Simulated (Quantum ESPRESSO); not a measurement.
**Ta4Mo3: work function with PBE**

Slab: Ta4Mo3, a slab with vacuum.

```
Ta Mo
1.0
     2.83148    0.00000    0.00000
    -1.00122    2.64855    0.00000
     0.00000    0.00000   28.37997
Ta Mo
4 3
Direct
  0.50000 0.50000 0.26427
  0.50000 0.50000 0.42142
  0.50000 0.50000 0.57858
  0.50000 0.50000 0.73573
  0.00000 0.00000 0.34285
  0.00000 0.00000 0.50000
  0.00000 0.00000 0.65715
```

```yaml
Program: Quantum ESPRESSO 7.5
Task: work function
Functional: PBE
Potentials_or_basis: PseudoDojo 0.4.1 SR PBE standard
Cutoff: 1088 eV
Density_cutoff: 4354 eV
k_mesh: 10 × 10 × 1
Occupations: fermi-dirac, width 0.05 eV
Spin: no spin polarisation
Boundary_across_the_vacuum: none
Mixing_mode: local-TF
Mixing_beta: 0.3
Most_SCF_iterations: 150
SCF_threshold: 7e-09 Ry
```

```
Largest force                   : 0.484 eV/Å
Band gap on the k mesh          : none (metal or under the smearing width)
Work function of the upper face : 4.70 eV
Work function of the lower face : 4.70 eV
```

Forces in eV/Å, atoms in the order of the input:
```
Ta   0.000  0.000  0.291
Mo   0.000  0.000 -0.484
Ta   0.000  0.000  0.109
Mo   0.000  0.000  0.000
Ta   0.000  0.000 -0.109
Mo   0.000  0.000  0.484
Ta   0.000  0.000 -0.291
```

Levels at points of the mesh, in eV from the Fermi level:
| k point | band 43 | band 44 | band 45 | band 46 | band 47 | band 48 | band 49 | band 50 | band 51 | band 52 |
| --- | --- | --- | --- | --- | --- | --- | --- | --- | --- | --- |
| (0.00, 0.00, 0.00) | -0.43 | -0.38 | -0.29 | -0.22 | -0.08 | 0.08 | 0.25 | 0.26 | 0.83 | 0.92 |
| (0.00, -0.50, 0.00) | -0.51 | -0.51 | -0.04 | 0.47 | 0.86 | 1.37 | 1.65 | 1.84 | 2.00 | 2.10 |
| (-0.50, 0.00, 0.00) | -0.51 | -0.51 | -0.04 | 0.47 | 0.86 | 1.37 | 1.65 | 1.84 | 2.00 | 2.10 |
| (-0.50, -0.50, 0.00) | -0.85 | 0.19 | 1.04 | 1.24 | 1.75 | 1.83 | 1.91 | 2.15 | 2.28 | 2.44 |

It took 17 min on 2 MPI ranks on Arm Neoverse V2, with other jobs on the host, peak memory 1.4 GiB a rank.

The run has no spin-orbit coupling, so splittings on Ta are missing.
